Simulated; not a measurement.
Density of states of CoO (P6_3mc, a = 3.202 Å, b = 3.202 Å, c = 5.232 Å, α = 90.00°, β = 90.00°, γ = 120.00°), in states per eV and primitive cell, averaged over bins of 0.5 eV. Theory: DFT r2SCAN, scalar-relativistic, plane waves, PAW.

Settings: cutoff 500 eV, Γ-centred mesh 12×12×6 on the computed 4-atom cell, Gaussian smearing of 0.02 eV; collinear spin from starting moments -2.57 2.57 0.14 -0.14 μB.

The cell is relaxed at this level. The states (both spins) are summed by tetrahedra on a 18×18×9 mesh at the self-consistent density. Energies are bin centres; the table starts no lower than −8 eV and ends at 6 eV, or lower where the solved bands end.

The gap is 0.69 eV at this level, with the zero inside it.

```tsv
E − E_F (eV)	total	Co 3d up	Co 3d down	O 2p up	O 2p down	Co 4s up	Co 4s down
-7.10	4.85	0.49	0.49	1.62	1.62	0.28	0.28
-6.60	3.50	0.44	0.44	1.15	1.15	0.13	0.13
-6.10	7.51	1.34	1.34	2.32	2.32	0.05	0.05
-5.60	3.95	0.49	0.49	1.40	1.40	0.06	0.06
-5.10	4.18	0.43	0.43	1.62	1.62	0.02	0.02
-4.60	0.00	0.00	0.00	0.00	0.00	0.00	0.00
-4.10	0.00	0.00	0.00	0.00	0.00	0.00	0.00
-3.60	1.33	0.57	0.57	0.07	0.07	0.00	0.00
-3.10	3.85	1.63	1.63	0.23	0.23	0.01	0.01
-2.60	5.51	2.35	2.35	0.36	0.36	0.01	0.01
-2.10	4.37	1.68	1.68	0.44	0.44	0.02	0.02
-1.60	4.95	1.85	1.85	0.57	0.57	0.01	0.01
-1.10	0.00	0.00	0.00	0.00	0.00	0.00	0.00
-0.60	8.00	3.36	3.36	0.58	0.58	0.02	0.02
-0.10	0.00	0.00	0.00	0.00	0.00	0.00	0.00
0.40	0.01	0.00	0.00	0.00	0.00	0.01	0.01
0.90	1.94	0.77	0.77	0.07	0.07	0.03	0.03
1.40	1.91	0.72	0.72	0.10	0.10	0.05	0.05
1.90	3.90	1.57	1.57	0.21	0.21	0.06	0.06
2.40	3.71	1.45	1.45	0.26	0.26	0.07	0.07
2.90	1.23	0.40	0.40	0.13	0.13	0.06	0.06
3.40	0.38	0.03	0.03	0.04	0.04	0.10	0.10
3.90	0.43	0.01	0.01	0.03	0.03	0.13	0.13
4.40	0.52	0.01	0.01	0.04	0.04	0.15	0.15
4.90	0.63	0.01	0.01	0.04	0.04	0.18	0.18
5.40	0.80	0.02	0.02	0.04	0.04	0.20	0.20
```

The columns after the total are the main Löwdin projections on the occupied valence shells of the potentials; 2 others are left out. The rest of the total lies in those, in shells that are empty in the free atom, which aren't projected, and between the atoms.

The state reached may not be the lowest one.

Only this magnetic start was tried.

This wurtzite form isn't the usual stable structure of the compound.

Time and hardware: of two timed runs behind this (inputs of 2 to 4 atoms), the shorter took 2.1 min of wall time and the longer 3.3 min, on one thread of Arm Neoverse V2 (where recorded). Launch command of the longer: `dft run input.yaml --threads 1 --pin off --max-ram 2560MiB --backend cpu --events-out ev --progress --plain --runs-dir out`. Some hosts were shared, so the times are rough. The program was a development build.
